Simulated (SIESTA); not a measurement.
# ReSe2 (P-1) in SIESTA: equation of state, part 2 of 2

SIESTA 5.4.2. Earlier steps stand in the parts before.

### Step 5. Single point, PBE, 21.10 Å³/atom

The input, ReSe2.fdf:

```
SystemName                      ReSe2
SystemLabel                     ReSe2
NumberOfSpecies                 2
NumberOfAtoms                   12
%block ChemicalSpeciesLabel
  1  75 Re
  2  34 Se
%endblock ChemicalSpeciesLabel

LatticeConstant                 1.0 Ang
%block LatticeVectors
     6.6502529307     0.0000000000     0.0000000000
    -3.2720714784     5.9200188812     0.0000000000
    -1.7446658040    -1.2100326942     6.4302870241
%endblock LatticeVectors
AtomicCoordinatesFormat         Fractional
%block AtomicCoordinatesAndAtomicSpecies
     0.2526000000     0.6973000000     0.5057000000  1  Re
     0.7474000000     0.3027000000     0.4943000000  1  Re
     0.6962000000     0.6980000000     0.5063000000  1  Re
     0.3038000000     0.3020000000     0.4937000000  1  Re
     0.0107000000     0.8779000000     0.2911000000  2  Se
     0.9893000000     0.1221000000     0.7089000000  2  Se
     0.0170000000     0.6380000000     0.7780000000  2  Se
     0.9830000000     0.3620000000     0.2220000000  2  Se
     0.5125000000     0.6400000000     0.7772000000  2  Se
     0.4875000000     0.3600000000     0.2228000000  2  Se
     0.5107000000     0.8779000000     0.2911000000  2  Se
     0.4893000000     0.1221000000     0.7089000000  2  Se
%endblock AtomicCoordinatesAndAtomicSpecies

%block kgrid.MonkhorstPack
    5   0   0  0.0
    0   5   0  0.0
    0   0   4  0.0
%endblock kgrid.MonkhorstPack
XC.Functional                   GGA
XC.Authors                      PBE
PAO.BasisSize                   DZP
PAO.EnergyShift                 0.003 Ry
Mesh.Cutoff                     800 Ry
OccupationFunction              FD
ElectronicTemperature           0.05 eV
MaxSCFIterations                120
SCF.MustConverge                false
SCF.Mixer.Method                Pulay
SCF.Mixer.Weight                0.25
SCF.Mixer.History               8
SCF.DM.Tolerance                5.0e-05
SCF.H.Tolerance                 1.0e-03 eV
WriteForces                     true
Charge.Mulliken                 end
%block PAO.Basis
  Re 5
  n=5 0 2
    2.955 0.000
  n=6 0 2
    7.297 0.000
  n=5 1 2
    3.532 0.000
  n=6 1 1
    7.297
  n=5 2 2
    6.242 0.000
  Se 4
  n=4 0 2
    5.139 0.000
  n=4 1 2
    6.735 0.000
  n=3 2 2
    2.657 0.000
  n=4 2 1
    6.735
%endblock PAO.Basis
```

Potentials or basis: PseudoDojo 0.4 standard (PBE files), DZP (energy shift 0.003 Ry; two zetas on semicore shells).

On the command line:

```
$ siesta < ReSe2.fdf > ReSe2.out 2>&1
```

ReSe2.out:

```text
Version         : 5.4.2

                           ***********************
                           *  WELCOME TO SIESTA  *
                           ***********************

 NOTE: Siesta V5 introduces some new defaults for basis-set generation
 NOTE: which might lead to slightly different numerical results.
 NOTE: Please see the manual for full details and compatibility measures.

reinit: Reading from standard input
reinit: Dumping input in INPUT_TMP.34501
************************** Dump of input data file ****************************
SystemName                      ReSe2
SystemLabel                     ReSe2
NumberOfSpecies                 2
NumberOfAtoms                   12
%block ChemicalSpeciesLabel
  1  75 Re
  2  34 Se
%endblock ChemicalSpeciesLabel
LatticeConstant                 1.0 Ang
%block LatticeVectors
     6.6502529307     0.0000000000     0.0000000000
    -3.2720714784     5.9200188812     0.0000000000
    -1.7446658040    -1.2100326942     6.4302870241
%endblock LatticeVectors
AtomicCoordinatesFormat         Fractional
%block AtomicCoordinatesAndAtomicSpecies
     0.2526000000     0.6973000000     0.5057000000  1  Re
     0.7474000000     0.3027000000     0.4943000000  1  Re
     0.6962000000     0.6980000000     0.5063000000  1  Re
     0.3038000000     0.3020000000     0.4937000000  1  Re
     0.0107000000     0.8779000000     0.2911000000  2  Se
     0.9893000000     0.1221000000     0.7089000000  2  Se
     0.0170000000     0.6380000000     0.7780000000  2  Se
     0.9830000000     0.3620000000     0.2220000000  2  Se
     0.5125000000     0.6400000000     0.7772000000  2  Se
     0.4875000000     0.3600000000     0.2228000000  2  Se
     0.5107000000     0.8779000000     0.2911000000  2  Se
[... 803 lines left out ...]
    Basis Pressure for species 1(Re) :      0.2000000 GPa
    Basis Pressure for species 2(Se) :      0.2000000 GPa

    Orbital volume contribution        =           9.540241 eV
    (Free)E + p_basis*V_orbitals       =      -35825.034351 eV
    (Free)Eharris+ p_basis*V_orbitals  =      -35825.034351 eV

mulliken: Atomic and Orbital Populations:

Species: Re
Atom  Qatom  Qorb
               5s      5s      6s      6s      5py     5pz     5px     5py
               5pz     5px     6py     6pz     6px     5dxy    5dyz    5dz2
               5dxz    5dx2-y2 5dxy    5dyz    5dz2    5dxz    5dx2-y2
   1 14.406   1.889   0.035  -0.117   0.246   1.938   1.945   1.942   0.052
              0.049   0.051   0.210   0.145   0.178   1.359   1.333   1.435

              1.358   1.423  -0.220  -0.206  -0.194  -0.212  -0.233
   2 14.406   1.889   0.035  -0.117   0.246   1.938   1.945   1.942   0.052
              0.049   0.051   0.210   0.145   0.178   1.359   1.333   1.435
[... 5 lines left out ...]
              1.338   1.431  -0.232  -0.259  -0.214  -0.215  -0.275
   4 14.462   1.887   0.035  -0.145   0.267   1.942   1.944   1.942   0.048
              0.048   0.050   0.212   0.153   0.185   1.411   1.398   1.511

              1.338   1.431  -0.232  -0.259  -0.214  -0.215  -0.275

Species: Se
Atom  Qatom  Qorb
               4s      4s      4py     4pz     4px     4py     4pz     4px
               3dxy    3dyz    3dz2    3dxz    3dx2-y2 3dxy    3dyz    3dz2
               3dxz    3dx2-y2 4dxy    4dyz    4dz2    4dxz    4dx2-y2
   5 16.235   1.823   0.035   1.392   1.482   1.436  -0.061  -0.027  -0.080
              2.002   1.998   2.001   2.000   2.001   0.002   0.005   0.003

              0.004   0.003   0.045   0.053   0.023   0.053   0.042
   6 16.235   1.823   0.035   1.392   1.482   1.436  -0.061  -0.027  -0.080
              2.002   1.998   2.001   2.000   2.001   0.002   0.005   0.003
[... 21 lines left out ...]
              0.002   0.002   0.050   0.064   0.053   0.064   0.064
  12 16.312   1.839   0.027   1.325   1.510   1.261   0.016  -0.008   0.027
              2.004   2.000   2.003   2.002   2.002   0.001   0.003   0.002

              0.002   0.002   0.050   0.064   0.053   0.064   0.064

mulliken: Qtot =      188.000

Mulliken Atomic Populations:
Atom #   charge [q] valence [e]  Species
     1     0.593784   14.406216  Re
     2     0.593784   14.406216  Re
     3     0.538353   14.461647  Re
     4     0.538353   14.461647  Re
     5    -0.235169   16.235169  Se
     6    -0.235169   16.235169  Se
     7    -0.259473   16.259473  Se
     8    -0.259473   16.259473  Se
     9    -0.325773   16.325773  Se
    10    -0.325773   16.325773  Se
    11    -0.311722   16.311722  Se
    12    -0.311722   16.311722  Se
 Total    -0.000000

Job completed
```

Wall time 6.4 min (1 thread of AMD EPYC 7R43 (Zen 3), shared host); peak memory 0.87 GiB.

Results:

```
Free energy            : -35834.5746 eV
Pressure               : 9.7 GPa
Largest force          : 4.007 eV/Å
Band gap on the k mesh : 0.73 eV, indirect (least direct gap 0.91 eV)
```

Caveat: short orbitals over semicore shells can move pressures by several GPa; spin-orbit coupling is left out, which moves the levels of the heavy elements; an odd mesh through Γ misses points on the zone boundary, where band edges often lie; the basis of atomic orbitals isn't converged, which shifts pressures, moduli and gaps; forces of over 1 eV/Å show positions far from the minimum, so gaps and moduli don't describe the material at rest.

### Step 6. Equation of state, PBE

Potentials or basis: PseudoDojo 0.4 standard (PBE files), DZP (energy shift 0.003 Ry; two zetas on semicore shells).

This step only gathers the single runs of the series.

What came out:

```
Equilibrium volume                        : 22.51 Å³/atom (rough: see the caveat)
Bulk modulus at fixed shape and positions : 129 GPa (rough)
```

Energy against volume, from the lowest point:
```tsv
volume (Å³/atom)	energy (meV/atom)
19.442	179.14
19.856	117.87
20.269	68.29
20.683	29.40
21.096	0.00
```

Caveat: the minimum lies near or beyond the end of the volumes run; short orbitals over semicore shells can move pressures by several GPa; the cell was scaled at fixed shape and fractional positions, which overstates the stiffness of a crystal with free parameters, most of all of layers and chains; the basis of atomic orbitals isn't converged, which shifts pressures, moduli and gaps. Spin-orbit coupling is left out, which matters for the levels of Re.
